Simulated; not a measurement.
## A series in volume per atom on VRu

All results are calculated. Periodic Kohn-Sham DFT of a crystal at fixed atoms; pressure and stress are positive in compression; the energy is the free energy less that of spherical unpolarised free atoms; site moments are those in the method's own spheres, positive along +z.

Cell of the first row (space group Pm-3m, No. 221):
```
VRu
1.0
      2.9622     0.0000     0.0000
      0.0000     2.9622     0.0000
      0.0000     0.0000     2.9622
V Ru
1 1
Direct
  0.50000 0.50000 0.50000
  0.00000 0.00000 0.00000
```

Settings of every row: method frozen-core PAW; functional LDA; relativity scalar; k mesh 12x12x12; filling fermi-dirac; smearing width 0.05 eV; wave cutoff 420 eV; paw set soft_2.

Atom:
| element | start moment (bohr magneton) |
| --- | --- |
| V | 1.5 |
| Ru | 0 |

Limits: PAW files made with PBE; the cell comes from a prototype or a list of computed structures and needn't be the stable phase.

| row | volume per atom (Å³) | pressure (GPa) |
| --- | --- | --- |
| 1 | 12.997 | -4.023 |
| 2 | 13.267 | -9.408 |
| 3 | 13.538 | -14.207 |
| 4 | 13.809 | ? |
| 5 | 14.08 | -22.278 |

Cell moment is 0 bohr magneton in every row.

Question: what pressure should row 4 give?

Worked fit of pressure. Take u = (V_r/V)^(2/3) − 1 with V_r = 13.402 Å³ an atom, which is twice the finite (Eulerian) strain; such expansions in the strain, on which the Birch-Murnaghan equation of state is built, carry the rest volume and the bulk modulus. The shown rows have u = 0.02067, 0.00677, -0.00671, -0.03237. Least squares give pressure = −11.8669 + 356.851 × u + 1089.04 × u² GPa; a straight line predicts inner rows, each left out in turn, worse (root mean square 0.48 against 0.014 GPa). The rows lie off it by 0.002, -0.007, 0.005, -0.001 (root mean square 0.0044 GPa). The withheld row has u = -0.01975, so the fit gives −11.8669 + 356.851 × (-0.01975) + 1089.04 × (-0.01975)² = -18.490 GPa.

The calculation gave -18.479 GPa. The fit lies 0.011 GPa (0.06 % of the column's range) below it; its largest miss of a shown row is 0.007 GPa.

Time and hardware: 5 timed runs behind this (inputs of 2 atoms) took 15 to 30 s of wall time each (median 19 s), on one thread (processor not recorded). The program was a development build.
